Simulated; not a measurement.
## A series in volume scale on AlN

Results calculated with an electronic-structure code, not measured. Free energy against uniform scaling of the volume at fixed shape and fractions; periodic cell, basis, potentials, k mesh and filling as listed.

The cell before it is scaled or strained (space group Fm-3m, No. 225):
```
CELL_PARAMETERS angstrom
0.00000 1.96900 1.96900
1.96900 0.00000 1.96900
1.96900 1.96900 0.00000
ATOMIC_POSITIONS crystal
Al 0.00000 0.00000 0.00000
N 0.50000 0.50000 0.50000
```

Settings of every row: functional LDA; dispersion none; potentials all-electron LAPW; k mesh 8x8x8; k shift 0x0x0; occupations fixed; smearing width 0 eV; spin none.

| row | volume scale | V (Å³/atom) | energy above lowest point (meV/atom) |
| --- | --- | --- | --- |
| 1 | 0.94 | 7.176 | 102.8 |
| 2 | 0.96 | 7.328 | 68.2 |
| 3 | 0.98 | 7.481 | 41.5 |
| 4 | 1 | 7.634 | 21.9 |
| 5 | 1.02 | 7.786 | 8.9 |
| 6 | 1.04 | 7.939 | ? |
| 7 | 1.06 | 8.092 | 0 |

Question: what energy above lowest point should row 6 give?

Worked fit of energy above lowest point. Take u = (V_r/V)^(2/3) − 1 with V_r = 7.5575 Å³ an atom, which is twice the finite (Eulerian) strain; such expansions in the strain, on which the Birch-Murnaghan equation of state is built, carry the rest volume and the bulk modulus. The shown rows have u = 0.03514, 0.02077, 0.00681, -0.00669, -0.01966, -0.04453. Least squares give energy above lowest point = 30.82 + 1449.6 × u + 17015 × u² meV/atom; a straight line predicts inner rows, each left out in turn, worse (root mean square 11 against 0.051 meV/atom). The rows lie off it by 0.0, -0.1, 0.0, 0.0, 0.0, 0.0. Its lowest point lies at u = -0.0426, or V = 8.067 Å³ an atom, and the curvature there gives the bulk modulus at fixed shape and fractions, B = (4/9)(1 + u)² E″(u)/V = 275 GPa. The withheld row has u = -0.0323, so the fit gives 30.82 + 1449.6 × (-0.0323) + 17015 × (-0.0323)² = 1.7 meV/atom.

The calculation gave 1.7 meV/atom. The fit meets it to the printed digit.

Run times: 7 timed runs behind this (inputs of 2 atoms) took 3.1 to 3.4 s of wall time each (median 3.2 s), on one thread of Arm Neoverse V1. The hosts were shared, and the program was a development build.
